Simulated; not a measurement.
Crystal: Ta2O5.

```xyz
7
Lattice="4.4186 -3.3268 0.0000 4.4186 3.3268 0.0000 -4.1759 0.0000 4.4597" Properties=species:S:1:pos:R:3 pbc="T T T"
Ta    3.2268   -0.0887    3.9286
Ta    1.4345   -0.0887    0.5311
O     2.1661    1.6166    0.1387
O    -0.3065   -0.0836    1.2206
O     4.9678   -0.0836    3.2392
O     2.4953    1.6166    4.3210
O     2.3307   -0.2870    2.2299
```

The cell comes from a database or a generator and needn't be the stable form of this composition.

```yaml
Program: an electronic-structure code
Task: relaxation of cell and atoms
Functional: r2SCAN
Dispersion: rVV10
Potentials_or_basis: built-in PAW
Cutoff: "500 eV (not typed: the program's choice for these potentials)"
k_mesh: 6 × 6 × 6
Occupations: fermi-dirac, width 0.05 eV
Spin: no spin polarisation
```

At the start: volume 18.73 Å³/atom.

Problem. How do energy, volume and symmetry change on relaxing?

Solution. It ends after 26 steps and the volume is 13.30 Å³/atom (-29.0 %); space group C2/m (No. 12, to 0.05 Å).

Step by step:
| step | energy change (eV) | largest force (eV/Å) | volume (Å³) |
| --- | --- | --- | --- |
| 1 | 0.0000 | 0.6376 | 131.11 |
| 2 | -0.0842 | 0.2718 | 124.95 |
| 3 | -0.0960 | 0.2754 | 124.46 |
| 4 | -0.1096 | 0.1921 | 123.44 |
| 5 | -0.1416 | 0.2071 | 119.73 |
| 6 | -0.1540 | 0.4726 | 115.87 |
| 7 | -0.1637 | 0.2291 | 114.50 |
| 8 | -0.1655 | 0.1953 | 113.94 |
| 9 | -0.1673 | 0.0191 | 113.51 |
| 10 | -0.1673 | 0.0196 | 113.48 |
| 11 | -0.1674 | 0.0176 | 113.41 |
| 12 | -0.1681 | 0.0282 | 112.33 |
| 13 | -0.1719 | 0.3100 | 109.25 |
| 14 | -0.2171 | 0.7827 | 105.04 |
| 15 | -0.3187 | 0.9121 | 102.67 |
| 16 | -0.5460 | 2.3888 | 97.01 |
| 17 | -0.9221 | 2.4039 | 92.55 |
| 18 | -1.0940 | 0.6711 | 93.06 |
| 19 | -1.1513 | 0.1044 | 93.09 |
| 20 | -1.1534 | 0.0152 | 93.11 |
| 21 | -1.1536 | 0.0018 | 93.09 |
| 22 | -1.1536 | 0.0062 | 93.09 |
| 23 | -1.1491 | 0.0081 | 93.09 |
| 24 | -1.1491 | 0.0086 | 93.18 |
| 25 | -1.1492 | 0.0003 | 93.13 |
| 26 | -1.1492 | 0.0003 | 93.13 |

Final structure:
```cif
data_structure
_symmetry_space_group_name_H-M 'P 1'
_symmetry_Int_Tables_number 1
_cell_length_a 5.4961
_cell_length_b 5.4961
_cell_length_c 3.7942
_cell_angle_alpha 114.927
_cell_angle_beta 114.927
_cell_angle_gamma 87.059
_cell_volume 93.13
loop_
_atom_site_label
_atom_site_type_symbol
_atom_site_fract_x
_atom_site_fract_y
_atom_site_fract_z
_atom_site_occupancy
Ta1 Ta 0.79885 0.76768 0.96930 1
Ta2 Ta 0.23232 0.20115 0.03070 1
O1 O 0.01547 0.48433 0.99983 1
O2 O 0.13447 0.10324 0.39256 1
O3 O 0.89676 0.86553 0.60744 1
O4 O 0.51567 0.98453 0.00017 1
O5 O 0.51547 0.48453 0.50000 1
```

Caveat: the volume moved by over 15 %; the plane-wave basis is chosen anew once the cell has moved, so the energies of steps on either side of that aren't comparable; the PAW data sets come from PBE, with cores solved anew for the run's functional, which leaves a small shift of forces and pressure.

The run behind this (7 atoms in its input) took 9.7 min of wall time on 4 threads of Arm Neoverse V1, with a peak memory of 1 GiB. Launch command: `dft run input.yaml --threads 4 --pin off --max-ram 11264MiB --backend cpu --events-out ev --progress --plain --runs-dir out`. The host was shared with other jobs. The program was a development build.
